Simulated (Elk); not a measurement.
## PrAg: Fourier components of the all-electron density

```
Pr Ag
1.0
     3.78000    0.00000    0.00000
     0.00000    3.78000    0.00000
     0.00000    0.00000    3.78000
Pr Ag
1 1
Direct
  0.50000 0.50000 0.50000
  0.00000 0.00000 0.00000
```

Atom numbers follow the list: Pr1, Ag2.

The geometry is COD entry 1509511, unchecked; take it as a test cell.

Semilocal functionals without a Hubbard term describe localised f shells poorly; where the shell is localised, the real material differs.

Runs of this kind can end on a higher state of the open shell or of the magnetic order, so this needn't be the ground state of the method.

Spin–orbit coupling is left out, though it moves levels of the heavy atoms by tenths of an eV or more.

Computed with DFT, PBE, all-electron APW+lo, Dirac cores, scalar-relativistic bands in Elk 11.2.3 with local patches.

The runs use a Γ-centred 9×9×9 k mesh, Fermi–Dirac smearing of 0.0816 eV, R·Kmax = 8 on the mean sphere radius, lmax = 10, spin-polarised from start moments Pr1 up, ending with a cell moment of 2.51 μB; no run of a second program bears this one out, and levels, gaps and moments can depend on Elk's basis and start.

|F| is in electrons for the cell listed above (2 atoms), for atoms at rest (no thermal factor, no anomalous dispersion); h k l refer to that cell's reciprocal vectors, one member of each set of equal d and |F|.

| h k l | count | d (Å) | sin θ/λ (1/Å) | F modulus (e) |
| --- | --- | --- | --- | --- |
| 1 0 0 | 6 | 3.7800 | 0.132 | 9.84 |
| 1 -1 0 | 12 | 2.6729 | 0.187 | 86.86 |
| 1 1 1 | 8 | 2.1824 | 0.229 | ? |
| 0 0 2 | 6 | 1.8900 | 0.265 | 77.31 |
| 1 2 0 | 24 | 1.6905 | 0.296 | 8.78 |
| 1 -2 1 | 24 | 1.5432 | 0.324 | 70.87 |
| 0 2 -2 | 12 | 1.3364 | 0.374 | 65.98 |
| 0 3 0 | 6 | 1.2600 | 0.397 | 8.19 |
| 1 -2 2 | 24 | 1.2600 | 0.397 | 8.19 |
| 3 1 0 | 24 | 1.1953 | 0.418 | ? |
| 1 -3 1 | 24 | 1.1397 | 0.439 | ? |
| 2 -2 -2 | 8 | 1.0912 | 0.458 | 59.03 |

(1) Fill in the row 1 -3 1.

(2) Fill in the row 1 1 1.

(3) Fill in the row 3 1 0.

(4) What is F(000)?

## Answers

(1) |F| = 7.96 e.

(2) |F| = 9.33 e.

(3) |F| = 62.15 e.

(4) The number of electrons in the cell, 106.

Time and hardware: the Elk run behind this (2 atoms in its input) took 2 min of wall time on one thread of AMD EPYC 9R45 (Zen 5). Launch command: `OMP_NUM_THREADS=1 elk`. The host was shared with other jobs.
